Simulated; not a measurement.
**CaVO3: magnetic order and moments**

One table from this session's results is given with a row withheld; the runs are named, their logs left out.

Computed with an electronic-structure code (DFT PBE, scalar-relativistic, plane waves, PAW, unless a step's input says otherwise).

2 further runs of the same task are left out: 2 that didn't finish.

## The structure to begin with

The structure is cubic, space group Pm-3m (No. 221). The conventional cell has a = 3.830 Å, b = 3.830 Å, c = 3.830 Å, α = 90.00°, β = 90.00°, γ = 90.00°. Around Ca (site symmetry m-3m) lie 12 O at 2.71 Å. Around V (site symmetry m-3m) lie 6 O at 1.92 Å. Around O (site symmetry 4/mmm) lie 2 V at 1.92 Å and 4 Ca at 2.71 Å.

Structure file:

```
CELL_PARAMETERS angstrom
3.83041 0.00000 0.00000
0.00000 3.83041 0.00000
0.00000 0.00000 3.83041
ATOMIC_POSITIONS crystal
Ca 0.00000 0.00000 0.00000
V 0.50000 0.50000 0.50000
O 0.50000 0.50000 0.00000
O 0.50000 0.00000 0.50000
O 0.00000 0.50000 0.50000
```

Source of the structure: the Materials Project (structure only). It is taken as it stands there.

The first run:

Contents of input.yaml:

```yaml
crystal:
  lattice:
    - [3.830406, 0.0, 0.0]
    - [0.0, 3.830406, 0.0]
    - [0.0, 0.0, 3.830406]
  atoms:
    - { symbol: Ca, position: [0.0, 0.0, 0.0] }
    - { symbol: V, position: [0.5, 0.5, 0.5], spin: 2.0 }
    - { symbol: O, position: [0.5, 0.5, 0.0] }
    - { symbol: O, position: [0.5, 0.0, 0.5] }
    - { symbol: O, position: [0.0, 0.5, 0.5] }
basis:
  ecutwfc: 420
kpoints:
  mp_grid: { grid: [6, 6, 6] }
hamiltonian:
  xc: pbe
scf:
  occupations: { method: gaussian, width: 0.1 }
output:
  forces: true
  stress: true
  eigenvalues: true
  populations: true
magnetization:
  spin_polarized: true
```

The run is started by

```
$ dft run input.yaml --threads 1 --pin off --max-ram 2560MiB --backend cpu --events-out ev --progress --plain --runs-dir out
```

Among the steps run: A first look at the start; The base run; Start: no spin polarisation; Start: ferromagnetic; Start: large parallel starting moments; Magnetic start: antiferromagnetic, doubled cell, propagation vector (0, 0, 1/2); Start: antiferromagnetic, doubled cell, propagation vector (0, 1/2, 1/2); Start: antiferromagnetic, doubled cell, propagation vector (1/2, 1/2, 1/2); Start: small parallel starting moments.

One table of the session follows, with a row left open; its other results are not shown here.

It belongs to the step «Which state is lowest». 

```
                                                              start  energy above the lowest (meV/atom)
                                                      ferromagnetic                                0.00
                                    large parallel starting moments                                0.00
                                    small parallel starting moments                                0.00
    antiferromagnetic, doubled cell, propagation vector (0, 0, 1/2)                                   ?
                                                            no spin                                1.90
  antiferromagnetic, doubled cell, propagation vector (0, 1/2, 1/2)                                1.90
antiferromagnetic, doubled cell, propagation vector (1/2, 1/2, 1/2)                                1.90
```

Estimate the missing values for antiferromagnetic, doubled cell, propagation vector (0, 0, 1/2).

The run gave: energy above the lowest (meV/atom): 1.02. In the column «energy above the lowest (meV/atom)» it lies between small parallel starting moments (0.00) and no spin (1.90).

Limits of these values: Warnings in the runs' records: seeded moment not kept.

Cost: 9 of the runs behind this (PBE single point; inputs of 5 to 10 atoms) took 4.6 to 72 s of wall time each (median 24 s), on one thread of Arm Neoverse V1. The hosts were shared, and the program was a development build.
